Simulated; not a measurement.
# TaS2: the cost of one run

Computed with an electronic-structure code (DFT PBEsol, scalar-relativistic, plane waves, PAW, unless a step's input says otherwise).

1 further run of the same task is left out (set aside as unsound or not needed).

## 1. The system as given

It takes space group P6_3/mmc (No. 194, hexagonal). Conventional cell: a = 3.339 Å, b = 3.339 Å, c = 12.551 Å, α = 90.00°, β = 90.00°, γ = 120.00°. Ta (site symmetry -6m2) has 6 S at 2.47 Å as nearest neighbours. S (site symmetry 3m) has 3 Ta at 2.47 Å as nearest neighbours.

Structure file:

```cif
data_structure
_symmetry_space_group_name_H-M 'P 1'
_symmetry_Int_Tables_number 1
_cell_length_a 3.3385
_cell_length_b 3.3385
_cell_length_c 12.5511
_cell_angle_alpha 90.000
_cell_angle_beta 90.000
_cell_angle_gamma 120.000
_cell_volume 121.15
loop_
_atom_site_label
_atom_site_type_symbol
_atom_site_fract_x
_atom_site_fract_y
_atom_site_fract_z
_atom_site_occupancy
Ta1 Ta 0.00000 0.00000 0.25000 1
Ta2 Ta 0.00000 0.00000 0.75000 1
S1 S 0.33333 0.66667 0.12653 1
S2 S 0.66667 0.33333 0.62653 1
S3 S 0.66667 0.33333 0.87347 1
S4 S 0.33333 0.66667 0.37347 1
```

Source of the structure: the Materials Project (structure only).

(A quick probe on a coarse mesh, which set the mesh and smearing, is not shown.)

## 3. Full relaxation

Contents of input.yaml:

```yaml
crystal:
  lattice:
    - [3.3385202152, 0.0, 0.0]
    - [-1.6692601076, 2.8912433174, 0.0]
    - [0.0, 0.0, 12.55107349]
  atoms:
    - { symbol: Ta, position: [0.0, 0.0, 0.25] }
    - { symbol: Ta, position: [0.0, 0.0, 0.75] }
    - { symbol: S, position: [0.33333333, 0.66666667, 0.12653278] }
    - { symbol: S, position: [0.66666667, 0.33333333, 0.62653278] }
    - { symbol: S, position: [0.66666667, 0.33333333, 0.87346722] }
    - { symbol: S, position: [0.33333333, 0.66666667, 0.37346722] }
basis:
  ecutwfc: 420
kpoints:
  mp_grid: { grid: [12, 12, 4] }
hamiltonian:
  xc: pbesol
scf:
  occupations: { method: gaussian, width: 0.1 }
output:
  forces: true
  stress: true
  eigenvalues: true
  write_density: true
  write_potential: true
  elf: true
  volumetric_format: npy
relax:
  adjacent_minimum: "off"
  f_tol: 0.005
  max_steps: 80
  cell: { stress_tol: 0.05 }
```

Run with:

```console
$ dft run input.yaml --threads 1 --pin off --max-ram 2560MiB --backend cpu --events-out ev --progress --plain --runs-dir out
```

Q: Estimate wall time and peak memory on 1 thread of Arm Neoverse V2, shared host.

About 75 s, with a peak of 0.48 GiB.
